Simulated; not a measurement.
TiAl: the effect of target pressure

TiAl:

```
Ti Al
1.0
     2.86726    0.00000    0.00000
    -1.43363    2.48312    0.00000
     0.00000    0.00000    4.67808
Ti Al
1 1
Direct
  0.00000 0.00000 0.00000
  0.33333 0.66667 0.50000
```

The cell comes from a database or a generator and needn't be the stable form of this composition.

Alike in all runs:

```yaml
Program: an electronic-structure code
Task: relaxation of cell and atoms
Functional: PBEsol
Potentials_or_basis: built-in PAW
Cutoff: "420 eV (not typed: the program's choice for these potentials)"
k_mesh: 11 × 11 × 6
Occupations: fermi-dirac, width 0.05 eV
Spin: no spin polarisation
```

Each run relaxes the cell or the atoms first.

**Question.** One run gave: relaxed volume 15.56 Å³/atom. Which target pressure did it use?
A. 0 GPa
B. 2 GPa
C. 5 GPa
D. 30 GPa
E. 10 GPa

**Answer.** C.

```tsv
target pressure	relaxed volume (Å³/atom)
0 GPa	16.23
2 GPa	15.95
5 GPa	15.56
10 GPa	15.00
20 GPa	14.10
30 GPa	13.38
```

Caveats: the plane-wave basis is chosen anew once the cell has moved, so the energies of steps on either side of that aren't comparable; the PAW data sets come from PBE, with cores solved anew for the run's functional, which leaves a small shift of forces and pressure; the volume moved by over 15 % (some runs).

Cost: 6 timed runs behind this (PBEsol cell relaxation; inputs of 2 atoms) took 9.6 to 13 s of wall time each (median 12 s), on 2 threads of Arm Neoverse V1. Launch command: `dft run input.yaml --threads 2 --pin off --max-ram 5632MiB --backend cpu --events-out ev --progress --plain --runs-dir out`. The hosts were shared with other jobs. The program was a development build.
